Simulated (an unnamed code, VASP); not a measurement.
## GeS: VASP beside the unnamed code

Contents of INCAR:

```
SYSTEM = GeS
ALGO     = Fast           ! electronic algorithm
EDIFF    = 1E-7           ! SCF threshold, eV
ENCUT    = 520            ! plane-wave cutoff, eV
GGA      = PS             ! functional
ISIF     = 2              ! what is computed and relaxed
ISMEAR   = 0              ! smearing method
LASPH    = .TRUE.         ! aspherical terms in the spheres
LCHARG   = .TRUE.         ! write CHGCAR
LELF     = .TRUE.         ! ELF
LREAL    = .FALSE.        ! projectors in reciprocal space
LVHAR    = .TRUE.       
LWAVE    = .FALSE.        ! write WAVECAR
NBANDS   = 28             ! bands
NELM     = 100            ! most SCF steps
PREC     = Accurate       ! precision mode
SIGMA    = 0.1            ! smearing width, eV
```

File KPOINTS:

```
k-points
0
G
  6 6 6
  0 0 0
```

Contents of POSCAR:

```
GeS
1.0
    1.9341189539     -5.5289978241      0.0000000000
    1.9341189539      5.5289978241      0.0000000000
    0.0000000000      0.0000000000      3.8617507100
Ge S
2 2
Direct
    0.8616998500      0.1383001500      0.2500000000
    0.1383001500      0.8616998500      0.7500000000
    0.6490967200      0.3509032800      0.2500000000
    0.3509032800      0.6490967200      0.7500000000
```

Input for the unnamed code:

```yaml
crystal:
  lattice:
    - [1.9341189539, -5.5289978241, 0.0]
    - [1.9341189539, 5.5289978241, 0.0]
    - [0.0, 0.0, 3.86175071]
  atoms:
    - { symbol: Ge, position: [0.86169985, 0.13830015, 0.25] }
    - { symbol: Ge, position: [0.13830015, 0.86169985, 0.75] }
    - { symbol: S, position: [0.64909672, 0.35090328, 0.25] }
    - { symbol: S, position: [0.35090328, 0.64909672, 0.75] }
basis:
  ecutwfc: 420
kpoints:
  mp_grid: { grid: [6, 6, 6] }
hamiltonian:
  xc: pbesol
scf:
  occupations: { method: gaussian, width: 0.1 }
output:
  forces: true
  stress: true
  eigenvalues: true
```

Measurements of this composition are mostly on another form, of space group No. 62.

Alike in both runs: task single point; functional PBEsol; k mesh 6 × 6 × 6; occupations gaussian, width 0.1 eV; no spin polarisation.

```csv
,VASP,unnamed code
version,VASP 6.6.1,unnamed code
potentials or method,"VASP PAW PBE potentials, release 64 (Ge_d, S)","scalar-relativistic, plane waves, PAW"
plane-wave cutoff (eV),520,420
valence electrons in the cell,40,40
```

|  | VASP | unnamed code | unnamed code less VASP |
| --- | --- | --- | --- |
| gap on the k mesh at the Fermi level (eV) | 0.41 | 0.42 | +0.004 |
| least direct gap on the mesh (eV) | 0.97 | 0.97 | 0.000 |
| pressure (GPa) | -1.7 | -1.7 | +0.01 |
| largest component of the traceless stress (GPa) | 0.90 | 1.00 | +0.104 |
| rms of the force components (eV/Å) | 0.081 | 0.085 | +0.0037 |

Atom by atom the forces differ by 0.005 eV/Å (rms over components).

Caveats: the PAW data sets were made with another functional, which shifts forces and pressure a little (VASP). A k mesh can miss the band edges.

Time and hardware:

|  | VASP | unnamed code |
| --- | --- | --- |
| wall time | not given | 1.6 s |
| run on | 1 core | 4 threads |
| processor | AMD EPYC 7R13 (Zen 3) | Intel Xeon 6975P-C (Granite Rapids) |
| launch command | `mpirun -np 1 vasp_std > vasp.out` | `dft run input.yaml --threads 4 --pin off --max-ram 5120MiB --backend cpu --events-out ev --progress --plain --runs-dir out` |

Each run was timed once on a host shared with other jobs, which can slow it. A run may also have computed things that aren't shown. The unnamed code was a development build.
